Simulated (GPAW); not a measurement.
Wanted: an ASE script for a GPAW 26.7.0 run.

* Task: single point
* Functional: PBE
* Potentials or basis: GPAW PAW data sets (gpaw-data 1.2.1)
* Cutoff: 800 eV
* Basis: pw
* k mesh: 7 × 7 × 7
* Occupations: gaussian, width 0.05 eV
* Spin: no spin polarisation
* Maxiter: 150

The system is LaSb.

```
La Sb
1.0
     4.58912    0.00000    0.00000
     2.29456    3.97430    0.00000
     2.29456    1.32477    3.74700
La Sb
1 1
Direct
  0.00000 0.00000 0.00000
  0.50000 0.50000 0.50000
```

The cell isn't the ideal one: the cell as VASP's run set it.

These files were run (other wordings do the same):

run.py

```python
from ase import Atoms
from ase.dft.bandgap import bandgap
from ase.io import write
from ase.units import GPa
from gpaw import GPAW, PW

atoms = Atoms(['La', 'Sb'],
              cell=[[4.58912301, 0.0, 0.0],
                    [2.294561505, 3.9742971078, 0.0],
                    [2.294561505, 1.3247657026, 3.7470032471]],
              scaled_positions=[[0.0, 0.0, 0.0],
                                [0.5, 0.5, 0.5]],
              pbc=True)

calc = GPAW(mode=PW(800),
            xc='PBE',
            kpts={'size': (7, 7, 7), 'gamma': True},
            occupations={'name': 'methfessel-paxton', 'order': 0, 'width': 0.05},
            nbands=27,
            convergence={'density': 1e-05, 'energy': 1e-05},
            maxiter=150,
            txt='gpaw.txt')
atoms.calc = calc
energy = atoms.get_potential_energy()
forces = atoms.get_forces()
stress = atoms.get_stress()
calc.write('gs.gpw')
write('result.traj', atoms)
print(f'Energy: {energy:.6f} eV')
print('Forces (eV/A):')
print(forces.round(4))
print('Stress (GPa):', (stress / GPa).round(3))
print('Fermi level:', round(calc.get_fermi_level(), 4), 'eV')
print(f'Gap: {bandgap(calc)[0]:.4f} eV, direct: {bandgap(calc, direct=True)[0]:.4f} eV')
```

Potentials or basis: GPAW PAW data sets (gpaw-data 1.2.1), pw.

The run is started by

```console
$ OMP_NUM_THREADS=1 python run.py
```

It gave:

* Pressure: 1.4 GPa
* Band gap on the k mesh: none (metal or under the smearing width)

Caveat: one-centre terms of the f shell are cut off.

It took 33 s on 1 thread of Arm Neoverse V2 (shared host), peak memory 0.24 GiB.
